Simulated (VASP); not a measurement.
Write the native input for VASP 6.6.1 that does the following.

```yaml
Task: single point
Functional: PBE
Dispersion: D3(BJ)
Potentials_or_basis: VASP PAW PBE potentials, release 64 (Ni, O)
Cutoff: 520 eV
k_mesh: 12 × 12 × 6
Occupations: gaussian, width 0.05 eV
Spin: no spin polarisation
Hubbard_terms: Ni d U = 6.2 eV
Dipole_correction: no
Further_INCAR_settings: ALGO = Normal; EDIFF = 1e-06; NBANDS = 18
```

The structure of NiO2 lies in POSCAR:

```
NiO2
1.0
    2.8075089341      0.0000000000      0.0000000000
   -1.4037544670      2.4313740583      0.0000000000
    0.0000000000      0.0000000000      4.4749811871
Ni O
1 2
Direct
    0.0000000000      0.0000000000      0.5000000000
    0.6666666667      0.3333333333      0.7134304273
    0.3333333333      0.6666666667      0.2865695727
```

The cell comes from a database or a generator and needn't be the stable form of this composition.

These files were run (other wordings do the same):

INCAR

```
ALGO = Normal
EDIFF = 1E-6
ENCUT = 520
GGA = PE
ISIF = 2
ISMEAR = 0
IVDW = 12
LASPH = T
LCHARG = F
LDAU = T
LDAUJ = 0 0
LDAUL = 2 -1
LDAUPRINT = 1
LDAUTYPE = 2
LDAUU = 6.2 0
LMAXMIX = 4
LREAL = F
LWAVE = F
NBANDS = 18
NELM = 150
PREC = Accurate
SIGMA = 0.05
```

KPOINTS

```
k-points
0
Gamma
  12 12 6
```

Potentials or basis: VASP PAW PBE potentials, release 64 (Ni, O).

The run is started by

```bash
$ cat potpaw_PBE.64/Ni/POTCAR potpaw_PBE.64/O/POTCAR > POTCAR
$ mpirun -np 1 vasp_std > vasp.out
```

It gave:

```
Pressure                   : -8.5 GPa
Largest force              : 0.537 eV/Å
Band gap on the k mesh     : 1.17 eV, indirect (least direct gap 1.38 eV)
Dispersion energy per atom : -0.159 eV
```

Run time: 28 s on 1 thread of Intel(R) Xeon(R) 6975P-C (Granite Rapids), with other jobs on the host, peak memory 0.2 GiB.
